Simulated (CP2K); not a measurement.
Runs of CP2K 2026.2 on AlRh. The structure is cubic, space group Pm-3m (No. 221). The conventional cell has a = 2.977 Å, b = 2.977 Å, c = 2.977 Å, α = 90.00°, β = 90.00°, γ = 90.00°. Rh (site symmetry m-3m) has 8 Al at 2.58 Å as nearest neighbours. Around Al (site symmetry m-3m) lie 8 Rh at 2.58 Å. The cell comes from a database or a generator and needn't be the stable form of this composition.

| task | level | potentials or basis | smearing | EPS_DEFAULT | NGRIDS | CUTOFF of the grids | points a segment of the path (NPOINTS) | bands added on the path | gap on the mesh (eV) | pressure (GPa) | V0 of scaled cells (Å³/atom) | B0 (GPa) |
| --- | --- | --- | --- | --- | --- | --- | --- | --- | --- | --- | --- | --- |
| equation of state | r2SCAN | POTENTIAL_UZH Rh GTH-SCAN-q17, Al GTH-SCAN-q3; TZVP-MOLOPT-SCAN-GTH basis | fermi-dirac 0.05 eV | 1.0E-9 | 4 | 675 Ry | - | - | - | - | 13.53 | 210 |
| equation of state | LDA | GTH_POTENTIALS Rh GTH-PADE-q17, Al GTH-PADE-q3; TZVP-MOLOPT-PBE-GTH basis | fermi-dirac 0.01 eV | 1.0E-9 | 4 | 450 Ry | - | - | - | - | 12.67 | 219 |
| equation of state | LDA | GTH_POTENTIALS Rh GTH-PADE-q17, Al GTH-PADE-q3; TZVP-MOLOPT-PBE-GTH basis | fermi-dirac 0.1 eV | 1.0E-9 | 4 | 450 Ry | - | - | - | - | 12.67 | 218 |
| band structure | LDA | GTH_POTENTIALS Rh GTH-PADE-q17, Al GTH-PADE-q3; TZVP-MOLOPT-PBE-GTH basis | fermi-dirac 0.05 eV | 1.0E-9 | 4 | 450 Ry | 10 | 4 | none | (a) | - | - |
| band structure | r2SCAN | POTENTIAL_UZH Rh GTH-SCAN-q17, Al GTH-SCAN-q3; TZVP-MOLOPT-SCAN-GTH basis | fermi-dirac 0.0259 eV | 1.0E-10 | 5 | 675 Ry | 8 | 4 | none | (b) | - | - |

Alike in all rows: no spin polarisation; cell as given; k mesh 9 × 9 × 9.

Problem. Estimate the missing entries.

Solution. (a) -8.2; (b) 5.5.

Caveats: the basis of atomic orbitals isn't converged, which shifts pressures, moduli and gaps.

A k mesh can miss the band edges, and the runs leave out spin-orbit coupling on Rh.

A gap of «none» marks a metal or a gap under the smearing width.

Not every run made on this cell is shown here.

Wall-clock times with 2 atoms in the input: LDA band structure, 64 s; r2SCAN band structure, 5.5 min; LDA equation of state (2 runs), 5.7 to 6.6 min each; r2SCAN equation of state, 28 min. They ran on one thread of various Arm Neoverse and Intel Xeon processors. This isn't a like-for-like benchmark. The hosts were shared, so the times are rough.
